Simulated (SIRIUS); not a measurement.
Crystal: MgRh.

```
CELL_PARAMETERS angstrom
3.09920 0.00000 0.00000
0.00000 3.09920 0.00000
0.00000 0.00000 3.09920
ATOMIC_POSITIONS crystal
Rh 0.50000 0.50000 0.50000
Mg 0.00000 0.00000 0.00000
```

* Program: SIRIUS 7.10.0
* Task: single point
* Functional: PBE
* Potentials or basis: PseudoDojo 0.4.1 PBE standard (scalar relativistic)
* Cutoff: 1202 eV
* Density cutoff: 4809 eV
* k mesh: 9 × 9 × 9
* Occupations: fermi-dirac, width 0.05 eV
* Spin: no spin polarisation

On this cell: pressure 2.7 GPa; largest force zero by symmetry; band gap on the k mesh none (metal or under the smearing width).

The same run follows on a disturbed copy (atoms moved at random, drawn with an rms of 0.05 Å):

```
Rh Mg
1.0
     3.09920    0.00000    0.00000
     0.00000    3.09920    0.00000
     0.00000    0.00000    3.09920
Rh Mg
1 1
Direct
  0.49260 0.53050 0.50730
  0.00880 0.01840 0.99993
```

Question: What does the disturbed cell give?

Answer: The energy (extrapolated to zero smearing) moves by +6.5 meV/atom; pressure 2.9 GPa; largest force 0.394 eV/Å; band gap on the k mesh none (metal or under the smearing width).

Forces in eV/Å, atoms in the order of the input:
```
Rh   0.292 -0.219 -0.134
Mg  -0.296  0.223  0.134
```

Stress tensor (GPa, compression positive):
```
 2.84 -0.17 -0.11
-0.17  2.90  0.08
-0.11  0.08  2.95
```

Of two timed runs behind this (PBE single point; inputs of 2 atoms), the shorter took 35 s of wall time and the longer 5.6 min, on one thread of Arm Neoverse V2. The hosts were shared, so the times are rough.
